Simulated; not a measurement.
Crystal: InCo3N.

```
In Co N
1.0
     3.82710    0.00000    0.00000
     0.00000    3.82710    0.00000
     0.00000    0.00000    3.82710
In Co N
1 3 1
Direct
  0.00000 0.00000 0.00000
  0.00000 0.50000 0.50000
  0.50000 0.00000 0.50000
  0.50000 0.50000 0.00000
  0.50000 0.50000 0.50000
```

The cell comes from a database or a generator and needn't be the stable form of this composition.

Base run:

- Program: an electronic-structure code
- Functional: LDA
- Potentials or basis: built-in PAW
- Cutoff: 420 eV
- Density cutoff: 1680 eV
- k mesh: 5 × 5 × 5
- Occupations: fermi-dirac, width 0.05 eV
- Spin: collinear spin, ferromagnetic start
- Starting moments: [0.0, 2.0, 2.0, 2.0, 0.0] μB

Its results: band gap on the k mesh none (metal or under the smearing width); pressure -13.4 GPa; net moment 2.31 μB per cell; site moments In -0.03; Co +0.73; N +0.08 μB.

Q: The run is repeated on the same cell with these changes: functional from LDA to r2SCAN; cutoff from 420 eV to 500 eV; density cutoff from 1680 eV to 2000 eV. What comes out?

A: Band gap on the k mesh none (metal or under the smearing width); pressure -0.8 GPa; net moment 3.35 μB per cell; site moments In -0.04; Co +1.11; N +0.15 μB.

Caveats: the PAW data sets come from PBE, with cores solved anew for the run's functional, which leaves a small shift of forces and pressure; the magnetic or orbital state may not be the lowest (some runs).

Not every run made on this cell is shown here.

Wall times with 5 atoms in the input: LDA band structure, 15 s; r2SCAN band structure, 28 s. They ran on 2 threads of Arm Neoverse V1. Launch command: `dft run input.yaml --threads 2 --pin off --max-ram 5632MiB --backend cpu --events-out ev --progress --plain --runs-dir out`. The times give a sense of scale, and aren't a controlled comparison. The hosts were shared, and the program was a development build.
